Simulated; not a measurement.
Cell and atoms are relaxed with the symmetry kept. Start:

```yaml
crystal:
  lattice:
    - [0.00000, 2.62500, 2.62500]
    - [2.62500, 0.00000, 2.62500]
    - [2.62500, 2.62500, 0.00000]
  atoms:
    - { symbol: Zr, position: [0.00000, 0.00000, 0.00000] }
    - { symbol: S, position: [0.50000, 0.50000, 0.50000] }
```

The calculation used DFT PBEsol, scalar-relativistic, plane waves, PAW.

Settings: cutoff 420 eV, Γ-centred mesh 14×14×14 on the computed 2-atom cell, Gaussian smearing of 0.10 eV; no spin polarisation.

Problem. What does it relax to?

Solution. The volume falls by 0.85 Å³/atom to 17.23 Å³/atom, and the energy falls by 17.9 meV/atom. Final structure:
```xyz
2
Lattice="0.0000 2.5831 2.5831 2.5831 0.0000 2.5831 2.5831 2.5831 0.0000" Properties=species:S:1:pos:R:3 pbc="T T T"
Zr    0.0000    0.0000    0.0000
S     2.5831    2.5831    2.5831
```

Course of the relaxation (steps run on the plane waves of an earlier cell, and the basis is chosen afresh near the end, so energy and pressure can step there; trial steps that raised the energy were taken back; energies are free energies):

```tsv
step	E − E_final (meV/atom)	P (GPa)	V (Å³/atom)
1	17.9	-6.43	18.09
2	7.8	4.97	16.70
3	-0.1	-0.39	17.28
4	-0.1	-0.01	17.23
5	0.0	-0.01	17.23
```

A run of the PBEsol cell relaxation behind this (2 atoms in its input) needed 8.6 s (wall time) on one thread of Intel Xeon 6975P-C (Granite Rapids), with a peak memory of 0.43 GiB. Launch command: `dft run input.yaml --threads 1 --pin off --max-ram 2560MiB --backend cpu --events-out ev --progress --plain --runs-dir out`. The host was shared, and the program was a development build.
